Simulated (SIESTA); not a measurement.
The system is CuPd (Skaergaardite).

```
CELL_PARAMETERS angstrom
2.98800 0.00000 0.00000
0.00000 2.98800 0.00000
0.00000 0.00000 2.98800
ATOMIC_POSITIONS crystal
Pd 0.50000 0.50000 0.50000
Cu 0.00000 0.00000 0.00000
```

```yaml
Program: SIESTA 5.4.2
Task: relaxation of cell and atoms
Functional: RPBE
Potentials_or_basis: PseudoDojo 0.4 standard (PBE files)
Basis: DZP (energy shift 0.003 Ry; two zetas on semicore shells)
Grid_cutoff: 800 Ry
Energy_shift: 0.003 Ry
k_mesh: 5 × 5 × 5
Occupations: fermi-dirac, width 0.05 eV
Spin: no spin polarisation
```

At the start: pressure 10.1 GPa; volume 13.34 Å³/atom.

Task: How do energy, volume and symmetry change on relaxing?

Result: Over 4 steps the energy falls by 24.6 meV/atom and the volume is 14.21 Å³/atom (+6.6 %); space group Pm-3m (No. 221, to 0.05 Å).

The path:
```tsv
step	energy change (eV)	largest force (eV/Å)	pressure (GPa)	volume (Å³)
1	0.0000	0.0000	10.08	26.68
2	-0.0067	0.0000	9.37	26.79
3	-0.0491	0.0000	0.31	28.36
4	-0.0491	0.0000	0.00	28.43
```

Final structure:
```xyz
2
Lattice="3.0520 0.0000 0.0000 0.0000 3.0520 0.0000 0.0000 0.0000 3.0520" Properties=species:S:1:pos:R:3 pbc="T T T"
Pd    1.5260    1.5260    1.5260
Cu    0.0000    0.0000    0.0000
```

Caveat: the k mesh is coarse (spacing up to 0.42 Å⁻¹), so the values aren't converged; short orbitals over semicore shells can move pressures by several GPa; the potentials were made for another functional, which shifts forces and pressure; the basis of atomic orbitals isn't converged, which shifts pressures, moduli and gaps.

Timing: the RPBE cell relaxation behind this (2 atoms in its input) needed 2.7 min of wall time on one thread of Arm Neoverse V2. The command was `siesta CuPd.fdf > CuPd.out 2>&1`. The host was shared, so the time is rough.
